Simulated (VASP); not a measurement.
# CrCuO2 (R-3m) in VASP: single point with LDA

Aim: the single point of CrCuO2 with LDA.

Everything below comes from runs of VASP 6.6.1. Logs are shortened: lines on timing, memory, paths and dates and some standing lists are left out, and cuts for length are marked.

**1. The cell of the first run**

It takes space group R-3m (No. 166, trigonal). Conventional cell: a = 2.973 Å, b = 2.973 Å, c = 17.100 Å, α = 90.00°, β = 90.00°, γ = 120.00°. Within 2.6 Å of Cr (site symmetry -3m) lie 6 O at 1.99 Å. Cu (site symmetry -3m) has 2 O at 1.85 Å within 2.4 Å. Within 2.4 Å of O (site symmetry 3m) lie 1 Cu at 1.85 Å and 3 Cr at 1.99 Å.

**2. Single point, LDA**

INCAR reads:

```
SYSTEM = CrCuO2
PREC     = Accurate       ! precision mode
ENCUT    = 600            ! plane-wave cutoff, eV
EDIFF    = 1E-6           ! SCF threshold, eV
ISMEAR   = 0              ! smearing method
SIGMA    = 0.08           ! smearing width, eV
LREAL    = .FALSE.        ! projectors in reciprocal space
LASPH    = .TRUE.         ! aspherical terms in the spheres
NELM     = 120            ! most SCF steps
ALGO     = Normal         ! electronic algorithm
ISIF     = 2              ! what is computed and relaxed
LWAVE    = .FALSE.        ! write WAVECAR
LCHARG   = .TRUE.         ! write CHGCAR
GGA      = CA             ! functional
LELF     = .TRUE.         ! ELF
LVHAR    = .TRUE.       
NBANDS   = 26             ! bands
GGA_COMPAT= .FALSE.
```

KPOINTS reads:

```
regular mesh
0
G
  8 8 8
  0 0 0
```

POSCAR reads:

```
CrCuO2
1.0
   -3.9917336400     -1.8892223300      3.9917336400
   -3.9917336400     -3.9917336400      1.8892223300
   -1.8892223300     -3.9917336400      3.9917336400
Cr Cu O
1 1 2
Direct
    0.5000000000      0.5000000000      0.5000000000
    0.0000000000      0.0000000000      0.0000000000
    0.1079200000      0.1079200000      0.1079200000
    0.8920800000      0.8920800000      0.8920800000
```

Potentials or basis: VASP PAW LDA potentials, release 64 (Cr_pv, Cu, O).

The run is started by

```
$ cat potpaw_LDA.64/Cr_pv/POTCAR potpaw_LDA.64/Cu/POTCAR potpaw_LDA.64/O/POTCAR > POTCAR
$ mpirun -np 1 vasp_std > vasp.out
```

OUTCAR:

```text
SYSTEM = CrCuO2
   PREC = Accurate
   ENCUT = 600
   EDIFF = 1E-6
   ISMEAR = 0
   LREAL = .FALSE.
   LASPH = .TRUE.
   NELM = 120
   ISIF = 2
   GGA = CA

 ion  position               nearest neighbor table
   1  0.500  0.500  0.500-   3 1.99   3 1.99   4 1.99   4 1.99   4 1.99   3 1.99
   2  0.000  0.000  0.000-   3 1.85   4 1.85
   3  0.108  0.108  0.108-   2 1.85   1 1.99   1 1.99   1 1.99
   4  0.892  0.892  0.892-   2 1.85   1 1.99   1 1.99   1 1.99

  LATTYP: Found a trigonal (rhomboedric) cell.
 ALAT       =     5.9529014705
 COS(alpha) =     0.8752561072

  Lattice vectors:

 A1 = (  -3.9917336400,  -1.8892223300,   3.9917336400)
 A2 = (  -3.9917336400,  -3.9917336400,   1.8892223300)
 A3 = (  -1.8892223300,  -3.9917336400,   3.9917336400)

Analysis of symmetry for initial positions (statically):
=====================================================================
 Subroutine PRICEL returns:
 Original cell was already a primitive cell.

 Routine SETGRP: Setting up the symmetry group for a
 trigonal (rhombohedral) supercell.

 Subroutine GETGRP returns: Found 12 space group operations
 (whereof 12 operations were pure point group operations)
 out of a pool of 12 trial point group operations.

The static configuration has the point symmetry D_3d.

Analysis of symmetry for dynamics (positions and initial velocities):
=====================================================================
 Subroutine PRICEL returns:
 Original cell was already a primitive cell.

 Routine SETGRP: Setting up the symmetry group for a
 trigonal (rhombohedral) supercell.

 Subroutine GETGRP returns: Found 12 space group operations
 (whereof 12 operations were pure point group operations)
 out of a pool of 12 trial point group operations.

The dynamic configuration has the point symmetry D_3d.

 Subroutine INISYM returns: Found 12 space group operations
 (whereof 12 operations are pure point group operations),
 and found     1 'primitive' translations

----------------------------------------------------------------------------------------

                                     Primitive cell

  volume of cell :      43.6428

  direct lattice vectors                    reciprocal lattice vectors
    -3.991733640 -1.889222330  3.991733640    -0.192303740  0.283317959  0.192303740
    -3.991733640 -3.991733640  1.889222330    -0.192303740 -0.192303740 -0.283317959
    -1.889222330 -3.991733640  3.991733640     0.283317959 -0.192303740  0.192303740

  length of vectors
     5.952901471  5.952901471  5.952901471     0.392721940  0.392721940  0.392721940

  position of ions in fractional coordinates (direct lattice)
     0.500000000  0.500000000  0.500000000
     0.000000000  0.000000000  0.000000000
     0.107920000  0.107920000  0.107920000
     0.892080000  0.892080000  0.892080000

  ion indices of the primitive-cell ions
   primitive index   ion index
                 1           1
                 2           2
                 3           3
                 4           4

----------------------------------------------------------------------------------------

 KPOINTS: regular mesh

Automatic generation of k-mesh.
 Grid dimensions read from file:
 generate k-points for:    8    8    8

 Generating k-lattice:

  Cartesian coordinates                     Fractional coordinates (reciprocal lattice)
    -0.024037967  0.035414745  0.024037967     0.125000000  0.000000000  0.000000000
    -0.024037967 -0.024037967 -0.035414745     0.000000000  0.125000000  0.000000000
     0.035414745 -0.024037967  0.024037967     0.000000000  0.000000000  0.125000000

  Length of vectors
     0.049090243  0.049090243  0.049090243

  Shift w.r.t. Gamma in fractional coordinates (k-lattice)
     0.000000000  0.000000000  0.000000000

 Subroutine IBZKPT returns following result:
 ===========================================

 Found     65 irreducible k-points:

 Following reciprocal coordinates:
            Coordinates               Weight
  0.000000  0.000000  0.000000      1.000000
  0.125000 -0.000000 -0.000000      6.000000
  0.250000 -0.000000 -0.000000      6.000000
  0.375000 -0.000000 -0.000000      6.000000
  0.500000 -0.000000 -0.000000      3.000000
  0.125000  0.125000  0.000000      6.000000
[... 16 lines left out ...]
  0.250000  0.125000  0.125000      6.000000
  0.375000  0.125000  0.125000      6.000000
 [... further k-points ...]
   k-points           NKPTS =     65   k-points in BZ     NKDIM =     65   number of bands    NBANDS=     26
   number of dos      NEDOS =    301   number of ions     NIONS =      4
   total plane-waves  NPLWV = 110592
   dimension x,y,z NGX =    48 NGY =   48 NGZ =   48
   dimension x,y,z NGXF=    96 NGYF=   96 NGZF=   96
   ions per type =               1   1   2
   NGX,Y,Z   is equivalent  to a cutoff of  13.40, 13.40, 13.40 a.u.
   NGXF,Y,Z  is equivalent  to a cutoff of  26.81, 26.81, 26.81 a.u.
 SYSTEM =  CrCuO2
   PREC   = accura    normal or accurate (medium, high low for compatibility)
   ISTART =      0    job   : 0-new  1-cont  2-samecut
   ICHARG =      2    charge: 1-file 2-atom 10-const
   ISPIN  =      1    spin polarized calculation?
   LNONCOLLINEAR =      F non collinear calculations
   LSORBIT =      F    spin-orbit coupling
   LASPH  =      T    aspherical Exc in radial PAW
   ENCUT  =  600.0 eV  44.10 Ry    6.64 a.u.  11.89 11.89 11.89*2*pi/ulx,y,z
   NELM   =    120;   NELMIN=  2; NELMDL= -5     # of ELM steps
   EDIFF  = 0.1E-05   stopping-criterion for ELM
   LREAL  =      F    real-space projection
   EDIFFG = 0.1E-04   stopping-criterion for IOM
   NSW    =      0    number of steps for IOM
   IBRION =     -1    ionic relax: 0-MD 1-quasi-New 2-CG
   NFREE  =      0    steps in history (QN), initial steepest desc. (CG)
   ISIF   =      2    stress and relaxation
   ISYM   =      2    0-nonsym 1-usesym 2-fastsym
   POTIM  = 0.5000    time-step for ionic-motion
   TEBEG  =    0.0;   TEEND  =   0.0 temperature during run
   PSTRESS=    0.0 pullay stress
   NELECT =      35.0000    total number of electrons
   NUPDOWN=      -1.0000    fix difference up-down
   EMIN   =  10.00;   EMAX   =-10.00  energy-range for DOS
   EFERMI =   0.00;   METHOD = LEGACY
   ISMEAR =     0;   SIGMA  =   0.08  broadening in eV -4-tet -1-fermi 0-gaus
   EFERMI_NEDOS =   21; number of points for ismear=-14 and -15
   IALGO  =     38    algorithm
   IMIX   =      4    mixing-type and parameters
     AMIX     =   0.40;   BMIX     =  1.00
     AMIX_MAG =   1.60;   BMIX_MAG =  1.00
  volume/ion in A,a.u.               =      10.91        73.63
  Fermi-wavevector in a.u.,A,eV,Ry     =   1.520992  2.874257 31.475924  2.313415
  Thomas-Fermi vector in A             =   2.629767
   LORBIT       =      0    0 simple, 1 ext, 2 COOP (PROOUT), +10 PAW based schemes
   GGA     = CA    functional components
   LHFCALC =     F    Hartree Fock is set to
   AEXX    =    0.0000 exact exchange contribution
   IVDW    =     0    specifies the selected vdW correction
   LEPSILON=     F    determine dielectric tensor
   LRPA    =     F    only Hartree local field effects (RPA)
 non-spin polarized calculation
 Gauss-broadening in eV      SIGMA  =   0.08
  energy-cutoff  :      600.00
  volume of cell :       43.64
 maximum number of plane-waves:      1474
   NGX = 23   NGY = 23   NGZ = 23

 number of electron      34.9999997 magnetization

 Free energy of the ion-electron system (eV)
  ---------------------------------------------------
  ext. energy  EPLUGINS =         0.00000000
  ---------------------------------------------------
  free energy    TOTEN  =       -31.27099659 eV

  energy without entropy =      -31.25131674  energy(sigma->0) =      -31.26115667

 E-fermi :   6.2349     XC(G=0): -12.1509

 val. band max:        6.2323500688   @ k =   0.3750   0.2500   0.0000
 cond. band min:       6.2355224166   @ k =  -0.3750   0.3750   0.3750
 fundamental gap:      0.0031723478
 Fermi energy:         6.2348612777

 k-point     1 :       0.0000    0.0000    0.0000
  band No.  band energies     occupation
      1     -37.3561      2.00000
      2     -37.3561      2.00000
      3     -37.1502      2.00000
      4     -14.3710      2.00000
      5     -12.8188      2.00000
      6      -2.5377      2.00000
[... 18 lines left out ...]
     25      14.3441      0.00000
     26      18.2655      0.00000

 k-point     2 :       0.1250   -0.0000   -0.0000
  band No.  band energies     occupation
      1     -37.3863      2.00000
      2     -37.3627      2.00000
      3     -37.1445      2.00000
      4     -14.2131      2.00000
      5     -12.8379      2.00000
      6      -2.3239      2.00000
[... 18 lines left out ...]
     25      14.7029      0.00000
     26      18.6807      0.00000

 k-point     3 :       0.2500   -0.0000   -0.0000
  band No.  band energies     occupation
      1     -37.4583      2.00000
      2     -37.3784      2.00000
      3     -37.1307      2.00000
      4     -13.8114      2.00000
      5     -12.8896      2.00000
      6      -1.7893      2.00000
[... 18 lines left out ...]
     25      15.1311      0.00000
     26      16.7545      0.00000

 k-point     4 :       0.3750   -0.0000   -0.0000
  band No.  band energies     occupation
      1     -37.5295      2.00000
      2     -37.3941      2.00000
      3     -37.1169      2.00000
      4     -13.3634      2.00000
      5     -12.9606      2.00000
      6      -1.3692      2.00000
[... 18 lines left out ...]
     25      15.6294      0.00000
     26      17.1469      0.00000
[... 496 lines left out ...]
      1     -37.3561      2.00000
      2     -37.3561      2.00000
      3     -37.1502      2.00000
      4     -14.3528      2.00000
      5     -12.8476      2.00000
      6      -2.4285      2.00000
[... 18 lines left out ...]
     25      14.3233      0.00000
     26      18.3673      0.00000

 k-point    23 :       0.2500    0.1250    0.1250
  band No.  band energies     occupation
      1     -37.3863      2.00000
      2     -37.3627      2.00000
      3     -37.1445      2.00000
      4     -14.1833      2.00000
      5     -12.8825      2.00000
      6      -2.1552      2.00000
[... 18 lines left out ...]
     25      14.8169      0.00000
     26      18.6814      0.00000

 k-point    24 :       0.3750    0.1250    0.1250
  band No.  band energies     occupation
      1     -37.4583      2.00000
      2     -37.3784      2.00000
      3     -37.1307      2.00000
      4     -13.7686      2.00000
      5     -12.9453      2.00000
      6      -1.6119      2.00000
[... 18 lines left out ...]
     25      15.6645      0.00000
     26      16.6442      0.00000

 [... further k-points ...]

------------------------ aborting loop because EDIFF is reached ----------------------------------------

  FORCE on cell =-STRESS in cart. coord.  units (eV):
  Direction    XX          YY          ZZ          XY          YZ          ZX
  --------------------------------------------------------------------------------------
  -------------------------------------------------------------------------------------
  Total       -4.7002785     -4.7002785     -4.7002785      1.3222708     -1.3222708     -1.3222708
  in kB     -172.5527987   -172.5527987   -172.5527987     48.5421278    -48.5421278    -48.5421278
  external PRESSURE =    -172.5527987 kB  Pullay stress =       0.0000000 kB

 VOLUME and BASIS-vectors are now :
 -----------------------------------------------------------------------------
  energy-cutoff  :      600.00
  volume of cell :       43.64
      direct lattice vectors                 reciprocal lattice vectors
    -3.991733640 -1.889222330  3.991733640    -0.192303740  0.283317959  0.192303740
    -3.991733640 -3.991733640  1.889222330    -0.192303740 -0.192303740 -0.283317959
    -1.889222330 -3.991733640  3.991733640     0.283317959 -0.192303740  0.192303740

 POSITION                                       TOTAL-FORCE (eV/Angst)
 -----------------------------------------------------------------------------------
     -4.93634     -4.93634      4.93634        -0.000000      0.000000      0.000000
      0.00000      0.00000      0.00000        -0.000000     -0.000000      0.000000
     -1.06546     -1.06546      1.06546         0.183927      0.183927     -0.183927
     -8.80723     -8.80723      8.80723        -0.183927     -0.183927      0.183927
 -----------------------------------------------------------------------------------
    total drift:                                0.000000      0.000000     -0.000000

  FREE ENERGIE OF THE ION-ELECTRON SYSTEM (eV)
  ---------------------------------------------------
  free  energy   TOTEN  =       -31.2709965918 eV

  energy  without entropy=      -31.2513167391  energy(sigma->0) =      -31.26115667
```

It took 6.6 min on 1 thread of Intel Xeon Platinum 8259CL at 2.50GHz (Skylake/Cascade Lake), shared host; peak memory 0.32 GiB.

Results:

```
Free energy            : -31.2710 eV
Pressure               : -17.3 GPa
Largest force          : 0.319 eV/Å
Band gap on the k mesh : zero (an odd number of electrons rules out a gap without spin polarisation)
```

Forces on the atoms (eV/Å):
```
Cr   0.000  0.000  0.000
Cu   0.000  0.000  0.000
O    0.184  0.184 -0.184
O   -0.184 -0.184  0.184
```

Levels at points of the mesh, in eV from the Fermi level:
| k point | band 13 | band 14 | band 15 | band 16 | band 17 | band 18 | band 19 | band 20 | band 21 | band 22 |
| --- | --- | --- | --- | --- | --- | --- | --- | --- | --- | --- |
| (0.00, 0.00, 0.00) | -2.68 | -2.68 | -2.38 | -2.38 | -0.63 | -0.63 | -0.32 | 1.82 | 2.61 | 2.61 |
| (0.50, 0.00, 0.00) | -2.22 | -2.06 | -2.01 | -1.17 | -0.93 | 0.06 | 0.27 | 2.06 | 2.43 | 2.48 |
| (0.50, 0.50, 0.00) | -2.69 | -2.32 | -2.06 | -1.62 | -0.32 | 0.07 | 0.28 | 2.01 | 2.24 | 2.62 |
| (0.50, 0.50, 0.50) | -2.68 | -2.68 | -1.69 | -1.69 | -0.66 | -0.66 | 0.34 | 2.41 | 2.41 | 2.60 |

Caveat: the cell stands under tension; an empty level that is flat over the whole mesh can mark a ghost state of the potentials, or a narrow d or f band; an odd number of electrons without spin polarisation forces a metal; a magnetic or distorted state may lie lower; the run has no spin polarisation; semilocal functionals often make such compounds metallic where correlation or magnetic order opens a gap, which also shifts bond lengths. Spin polarisation is off, so any magnetic state and its effect on volume and gap are missing.
